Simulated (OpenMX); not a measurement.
# C in OpenMX: reference runs

How does C come out in PBE? The cell is run as given.

Program: OpenMX 3.8.5. These are calculated values, not measurements. Logs are shortened: lines on timing, memory, paths and dates and some standing lists are left out, and cuts for length are marked.

### 1 The cell of the first run

The cell holds a slab with vacuum, 6 atoms: a = 2.456 Å, b = 2.456 Å, c = 22.173 Å, α = 90.00°, β = 90.00°, γ = 120.00°.

The slab is cut from a database's or a generator's crystal, which needn't be the stable form of the element.

### 2 Single point, PBE (the (0 0 1) slab of C, cut from the database cell, not relaxed)

C.dat reads:

```
System.CurrrentDirectory             ./
System.Name                          C
DATA.PATH                            ./DFT_DATA13
level.of.stdout                      1
level.of.fileout                     1
Species.Number                       2
<Definition.of.Atomic.Species
  C   C6.0-s2p2d1            C_PBE13
  E   H7.0-s2p1              E
Definition.of.Atomic.Species>

Atoms.Number                         10
Atoms.SpeciesAndCoordinates.Unit     FRAC
<Atoms.SpeciesAndCoordinates
    1  C     0.5833794600    0.1667589200    0.3382451374   2.000  2.000
    2  C     0.9166205400    0.8332410800    0.3382451374   2.000  2.000
    3  C     0.0833794600    0.1667589200    0.5020300882   2.000  2.000
    4  C     0.4166205400    0.8332410800    0.5020300882   2.000  2.000
    5  C     0.5833794600    0.1667589200    0.6617548626   2.000  2.000
    6  C     0.9166205400    0.8332410800    0.6617548626   2.000  2.000
    7  E     0.5833794600    0.1667589200    0.7609734362   0.000  0.000
    8  E     0.9166205400    0.8332410800    0.7609734362   0.000  0.000
    9  E     0.5833794600    0.1667589200    0.2390265638   0.000  0.000
   10  E     0.9166205400    0.8332410800    0.2390265638   0.000  0.000
Atoms.SpeciesAndCoordinates>

Atoms.UnitVectors.Unit               Ang
<Atoms.UnitVectors
     2.4560959400    0.0000000000    0.0000000000
    -1.2280479700    2.1270618200    0.0000000000
     0.0000000000    0.0000000000   22.1732677600
Atoms.UnitVectors>

scf.XcType                           GGA-PBE
scf.SpinPolarization                 off
scf.ElectronicTemperature            580.226
scf.energycutoff                     300.0
scf.maxIter                          100
scf.EigenvalueSolver                 band
scf.Kgrid                            13 13 1
scf.Mixing.Type                      rmm-diisk
scf.Init.Mixing.Weight               0.05
scf.Min.Mixing.Weight                0.001
scf.Max.Mixing.Weight                0.3
scf.Mixing.History                   25
scf.Mixing.StartPulay                8
scf.criterion                        1.0e-8
MD.Type                              nomd
```

Potentials or basis: OpenMX 2013 PBE set, C6.0-s2p2d1, grid cutoff 300 Ry.

Started as:

```bash
$ openmx C.dat -nt 1 > C.std
```

C.out:

```text
Required cutoff energy (Ryd) for 3D-grids = 300.0000
      Used cutoff energy (Ryd) for 3D-grids = 269.3932, 269.3894, 284.5822
  Num. of grids of a-, b-, and c-axes = 21, 21, 225

  Num.Grid1.    21
  Num.Grid2.    21
  Num.Grid3.   225

  Cell_Volume =    781.720764795529 (Bohr^3)
  GridVol     =      0.007878264195 (Bohr^3)
  Cell vectors (bohr) of the grid cell (gtv)
    gtv_a =  0.221016587060,  0.000000000000,  0.000000000000
    gtv_b = -0.110508293530,  0.191407809551,  0.000000000000
    gtv_c =  0.000000000000,  0.000000000000,  0.186228445946
    |gtv_a| =  0.221016587060
    |gtv_b| =  0.221018172321
    |gtv_c| =  0.186228445946

***********************************************************

***********************************************************
                  SCF history at MD= 1
***********************************************************

   SCF=   1  NormRD=  1.000000000000  Uele= -9.771076999662
   SCF=   2  NormRD=  2.020965415219  Uele= -9.895863738920
   SCF=   3  NormRD=  2.001480908769  Uele= -9.905657625313
   SCF=   4  NormRD=  1.415745064891  Uele= -10.199755443778
   SCF=   5  NormRD=  1.004523711637  Uele= -10.408934766730
   SCF=   6  NormRD=  0.715060464303  Uele= -10.560756274377
   SCF=   7  NormRD=  0.510984012459  Uele= -10.673060523472
   SCF=   8  NormRD=  0.367000480784  Uele= -10.757762053526
   SCF=   9  NormRD=  0.037012687192  Uele= -11.184413304057
   SCF=  10  NormRD=  0.022115114777  Uele= -11.234173489629
   SCF=  11  NormRD=  0.002287602131  Uele= -11.298626720217
   SCF=  12  NormRD=  0.000285026970  Uele= -11.300266244820
   SCF=  13  NormRD=  0.000244134532  Uele= -11.300412758288
   SCF=  14  NormRD=  0.000035774513  Uele= -11.300410673213
   SCF=  15  NormRD=  0.000014801883  Uele= -11.300410520184
   SCF=  16  NormRD=  0.000001399279  Uele= -11.300411435880
   SCF=  17  NormRD=  0.000000159498  Uele= -11.300413859453
   SCF=  18  NormRD=  0.000000037961  Uele= -11.300413861718

***********************************************************
        Total energy (Hartree) at MD = 1
***********************************************************

  Uele.        -11.300413861718

  Ukin.         25.153556009624
  UH0.        -560.066021458752
  UH1.           0.081439577197
  Una.         -17.702443740176
  Unl.          -3.254670379078
  Uxc0.         -5.829199882346
  Uxc1.         -5.829199882346
  Ucore.       532.388772985022
  Uhub.          0.000000000000
  Ucs.           0.000000000000
  Uzs.           0.000000000000
  Uzo.           0.000000000000
  Uef.           0.000000000000
  UvdW           0.000000000000
  Utot.        -35.057766770856

  Note:
[... 19 lines left out ...]
  (see also PRB 72, 045121(2005) for the energy contributions)

  Chemical potential (Hartree)      -0.132326005041

***********************************************************
           Eigenvalues (Hartree) of SCF KS-eq.
***********************************************************

   Chemical Potential (Hatree) =  -0.13232600504125
   Number of States            =  23.99999999999999
   Eigenvalues
              Up-spin           Down-spin

   kloop=0
   k1=  -0.46154 k2=  -0.46154 k3=   0.00000

    1   -0.65644138942386  -0.65644138942386
    2   -0.65626995831162  -0.65626995831162
    3   -0.65598929787313  -0.65598929787313
    4   -0.61922217026604  -0.61922217026604
    5   -0.61905809724477  -0.61905809724477
    6   -0.61879926382642  -0.61879926382642
[... 10 lines left out ...]
   17    0.17349940124147   0.17349940124147
   18    0.17544066674176   0.17544066674176
   [... 80 higher levels ...]

   kloop=1
   k1=  -0.46154 k2=  -0.38462 k3=   0.00000

    1   -0.66389746992866  -0.66389746992866
    2   -0.66279934353567  -0.66279934353567
    3   -0.66134686456986  -0.66134686456986
    4   -0.59249665854883  -0.59249665854883
    5   -0.59153348893542  -0.59153348893542
    6   -0.59025493483267  -0.59025493483267
[... 10 lines left out ...]
   17    0.23259212327332   0.23259212327332
   18    0.23589754153035   0.23589754153035
   [... 80 higher levels ...]

   [... 82 further k-points ...]

   kloop=84
   k1=   0.00000 k2=  -0.00000 k3=   0.00000

    1   -0.85593534781173  -0.85593534781173
    2   -0.85410512524734  -0.85410512524734
    3   -0.85172252798460  -0.85172252798460
    4   -0.43194554023289  -0.43194554023289
    5   -0.41482309160424  -0.41482309160424
    6   -0.39587302803861  -0.39587302803861
[... 10 lines left out ...]
   17    0.17602582005583   0.17602582005583
   18    0.17651219973794   0.17651219973794
   [... 80 higher levels ...]

***********************************************************
                   Mulliken populations
***********************************************************

  Total spin moment (muB)   0.000000000

                    Up spin      Down spin     Sum           Diff
      1    C      1.993909053  1.993909053   3.987818106   0.000000000
      2    C      1.994050366  1.994050366   3.988100732   0.000000000
      3    C      1.999740982  1.999740982   3.999481965   0.000000000
      4    C      1.999606406  1.999606406   3.999212812   0.000000000
      5    C      1.994042618  1.994042618   3.988085236   0.000000000
      6    C      1.994184267  1.994184267   3.988368535   0.000000000
      7    E      0.006072444  0.006072444   0.012144889   0.000000000
      8    E      0.006071528  0.006071528   0.012143057   0.000000000
      9    E      0.006161615  0.006161615   0.012323231   0.000000000
     10    E      0.006160719  0.006160719   0.012321438   0.000000000

 Sum of MulP: up   =    12.00000 down          =    12.00000
              total=    24.00000 ideal(neutral)=    24.00000

  Decomposed Mulliken populations

    1    C          Up spin      Down spin     Sum           Diff
            multiple
  s           0    0.513072734  0.513072734   1.026145468   0.000000000
   sum over m      0.513072734  0.513072734   1.026145468   0.000000000
  s           1    0.013882628  0.013882628   0.027765255   0.000000000
   sum over m      0.013882628  0.013882628   0.027765255   0.000000000
   sum over m+mul  0.526955361  0.526955361   1.053910723   0.000000000
  px          0    0.427220684  0.427220684   0.854441368   0.000000000
  py          0    0.427415263  0.427415263   0.854830526   0.000000000
  pz          0    0.490908411  0.490908411   0.981816823   0.000000000
   sum over m      1.345544358  1.345544358   2.691088717   0.000000000
  px          1    0.035138259  0.035138259   0.070276519   0.000000000
  py          1    0.035277190  0.035277190   0.070554380   0.000000000
  pz          1   -0.009783153 -0.009783153  -0.019566306   0.000000000
   sum over m      0.060632296  0.060632296   0.121264593   0.000000000
   sum over m+mul  1.406176655  1.406176655   2.812353310   0.000000000
  d3z^2-r^2   0    0.002892336  0.002892336   0.005784673   0.000000000
  dx^2-y^2    0    0.019206468  0.019206468   0.038412936   0.000000000
  dxy         0    0.019207729  0.019207729   0.038415459   0.000000000
  dxz         0    0.009737560  0.009737560   0.019475120   0.000000000
  dyz         0    0.009732943  0.009732943   0.019465885   0.000000000
   sum over m      0.060777037  0.060777037   0.121554073   0.000000000
   sum over m+mul  0.060777037  0.060777037   0.121554073   0.000000000

    2    C          Up spin      Down spin     Sum           Diff
            multiple
  s           0    0.513031852  0.513031852   1.026063704   0.000000000
   sum over m      0.513031852  0.513031852   1.026063704   0.000000000
  s           1    0.013916193  0.013916193   0.027832385   0.000000000
   sum over m      0.013916193  0.013916193   0.027832385   0.000000000
   sum over m+mul  0.526948045  0.526948045   1.053896089   0.000000000
  px          0    0.427253375  0.427253375   0.854506750   0.000000000
  py          0    0.427451548  0.427451548   0.854903096   0.000000000
  pz          0    0.490906512  0.490906512   0.981813024   0.000000000
   sum over m      1.345611435  1.345611435   2.691222869   0.000000000
  px          1    0.035177675  0.035177675   0.070355349   0.000000000
  py          1    0.035322542  0.035322542   0.070645083   0.000000000
  pz          1   -0.009781286 -0.009781286  -0.019562572   0.000000000
   sum over m      0.060718930  0.060718930   0.121437861   0.000000000
   sum over m+mul  1.406330365  1.406330365   2.812660730   0.000000000
  d3z^2-r^2   0    0.002892752  0.002892752   0.005785504   0.000000000
  dx^2-y^2    0    0.019203886  0.019203886   0.038407772   0.000000000
  dxy         0    0.019204825  0.019204825   0.038409650   0.000000000
  dxz         0    0.009737539  0.009737539   0.019475078   0.000000000
  dyz         0    0.009732954  0.009732954   0.019465908   0.000000000
   sum over m      0.060771956  0.060771956   0.121543912   0.000000000
   sum over m+mul  0.060771956  0.060771956   0.121543912   0.000000000
[... 110 lines left out ...]
    8    E          Up spin      Down spin     Sum           Diff
            multiple
  s           0    0.001610851  0.001610851   0.003221702   0.000000000
   sum over m      0.001610851  0.001610851   0.003221702   0.000000000
  s           1    0.001271653  0.001271653   0.002543307   0.000000000
   sum over m      0.001271653  0.001271653   0.002543307   0.000000000
   sum over m+mul  0.002882505  0.002882505   0.005765009   0.000000000
  px          0    0.000891640  0.000891640   0.001783280   0.000000000
  py          0    0.000885503  0.000885503   0.001771006   0.000000000
  pz          0    0.001411881  0.001411881   0.002823761   0.000000000
   sum over m      0.003189024  0.003189024   0.006378048   0.000000000
   sum over m+mul  0.003189024  0.003189024   0.006378048   0.000000000

    9    E          Up spin      Down spin     Sum           Diff
            multiple
  s           0    0.001623162  0.001623162   0.003246324   0.000000000
   sum over m      0.001623162  0.001623162   0.003246324   0.000000000
  s           1    0.001284513  0.001284513   0.002569025   0.000000000
   sum over m      0.001284513  0.001284513   0.002569025   0.000000000
   sum over m+mul  0.002907675  0.002907675   0.005815349   0.000000000
  px          0    0.000897273  0.000897273   0.001794546   0.000000000
  py          0    0.000892794  0.000892794   0.001785588   0.000000000
  pz          0    0.001463874  0.001463874   0.002927748   0.000000000
   sum over m      0.003253941  0.003253941   0.006507882   0.000000000
   sum over m+mul  0.003253941  0.003253941   0.006507882   0.000000000

   10    E          Up spin      Down spin     Sum           Diff
            multiple
  s           0    0.001622949  0.001622949   0.003245899   0.000000000
   sum over m      0.001622949  0.001622949   0.003245899   0.000000000
  s           1    0.001284030  0.001284030   0.002568060   0.000000000
   sum over m      0.001284030  0.001284030   0.002568060   0.000000000
   sum over m+mul  0.002906979  0.002906979   0.005813959   0.000000000
  px          0    0.000896503  0.000896503   0.001793007   0.000000000
  py          0    0.000892275  0.000892275   0.001784550   0.000000000
  pz          0    0.001464962  0.001464962   0.002929923   0.000000000
   sum over m      0.003253740  0.003253740   0.006507479   0.000000000
   sum over m+mul  0.003253740  0.003253740   0.006507479   0.000000000

***********************************************************
       xyz-coordinates (Ang) and forces (Hartree/Bohr)
***********************************************************

<coordinates.forces
  10
    1     C     1.22805   0.35471   7.50000  -0.000090065373 -0.000539997510 -0.000372103451
    2     C     1.22805   1.77236   7.50000   0.000096723384  0.000563740625 -0.000376000059
    3     C    -0.00000   0.35471  11.13165  -0.000096893219 -0.000553695671 -0.000201581705
    4     C     0.00000   1.77236  11.13165   0.000089950184  0.000566268316 -0.000205483510
    5     C     1.22805   0.35471  14.67327  -0.000090013037 -0.000525825679  0.000560031795
    6     C     1.22805   1.77236  14.67327   0.000096675293  0.000549698922  0.000563975738
    7     E     1.22805   0.35471  16.87327   0.000000066602  0.000027214935 -0.000101570374
    8     E     1.22805   1.77236  16.87327  -0.000000069445 -0.000027752832 -0.000101642145
    9     E     1.22805   0.35471   5.30000   0.000000072362  0.000025308296  0.000104104915
   10     E     1.22805   1.77236   5.30000  -0.000000075114 -0.000025858933  0.000104174801
coordinates.forces>

***********************************************************
       Fractional coordinates of the final structure
***********************************************************

     1      C     0.58337946000000   0.16675892000000   0.33824513740000
     2      C     0.91662054000000   0.83324108000000   0.33824513740000
     3      C     0.08337946000000   0.16675892000000   0.50203008820000
     4      C     0.41662054000000   0.83324108000000   0.50203008820000
     5      C     0.58337946000000   0.16675892000000   0.66175486260000
     6      C     0.91662054000000   0.83324108000000   0.66175486260000
     7      E     0.58337946000000   0.16675892000000   0.76097343620000
     8      E     0.91662054000000   0.83324108000000   0.76097343620000
     9      E     0.58337946000000   0.16675892000000   0.23902656380000
    10      E     0.91662054000000   0.83324108000000   0.23902656380000
```

Wall time 3.4 min (1 thread of AMD EPYC 7R43 (Zen 3), shared host); peak memory 0.98 GiB.

Results:

```
Free energy            : -953.9704 eV
Largest force          : 0.041 eV/Å
Band gap on the k mesh : 1.01 eV, indirect (least direct gap 1.07 eV)
Work function          : 4.20 eV
```

Forces on the atoms (eV/Å):
```
C   -0.005 -0.028 -0.019
C    0.005  0.029 -0.019
C   -0.005 -0.028 -0.010
C    0.005  0.029 -0.011
C   -0.005 -0.027  0.029
C    0.005  0.028  0.029
```

Levels at points of the mesh, in eV from the valence-band top:
```tsv
k point	band 9	band 10	band 11	band 12	band 13	band 14	band 15	band 16
(0.00, 0.00, 0.00)	-2.58	-2.58	-2.57	-2.56	4.64	4.70	7.92	8.91
```

Caveat: the basis of atomic orbitals isn't converged, which shifts pressures, moduli and gaps.
